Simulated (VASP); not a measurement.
The system is MnBr2.

```
Mn Br
1.0
     3.82000    0.00000    0.00000
    -3.82000    6.61644    0.00000
     0.00000    0.00000    6.19000
Mn Br
2 4
Direct
  0.00000 0.00000 0.00000
  0.00000 0.50000 0.00000
  0.33333 0.33333 0.25000
  0.66667 0.16667 0.75000
  0.33333 0.83333 0.25000
  0.66667 0.66667 0.75000
```

Base run:

* Program: VASP 6.6.1
* Functional: PBEsol
* Potentials or basis: VASP PAW PBE potentials, release 64 (Mn_pv, Br)
* Cutoff: 520 eV
* k mesh: 7 × 4 × 4
* Occupations: gaussian, width 0.05 eV
* Spin: collinear spin, antiferromagnetic start
* Starting moments: [4.0, -4.0, 0.0, 0.0, 0.0, 0.0] μB
* Hubbard terms: Mn d U = 4 eV

Its results: band gap on the k mesh 3.48 eV; pressure 0.1 GPa; net moment 0.00 μB per cell; site moments Mn +4.59, -4.59; Br -0.02, +0.02 μB; largest force 0.190 eV/Å.

Q: The run is repeated on the same cell with these changes: spin from collinear spin, antiferromagnetic start to collinear spin, ferromagnetic start; moments at the start from [4.0, -4.0, 0.0, 0.0, 0.0, 0.0] to [4.0, 4.0, 0.0, 0.0, 0.0, 0.0]. What comes out?

A: Band gap on the k mesh 3.09 eV; pressure 0.1 GPa; net moment 10.00 μB per cell; site moments Mn +4.60; Br +0.05 μB; largest force 0.192 eV/Å.

Caveats: the PAW data sets were made with another functional, which shifts forces and pressure a little; an odd mesh through Γ misses points on the zone boundary, where band edges often lie; the cell's inner coordinates are idealised or old, which leaves forces on the atoms; this functional lacks dispersion, which binds the layers, so the pressure and a relaxed spacing across them are unreliable.

Timing: of two timed runs behind this (PBEsol+U single point; inputs of 6 atoms), the shorter took 13 min of wall time and the longer 14 min, on one MPI rank of Intel Xeon Platinum 8259CL (Skylake/Cascade Lake). Launch command: `mpirun -np 1 vasp_std > vasp.out`. The hosts were shared with other jobs.
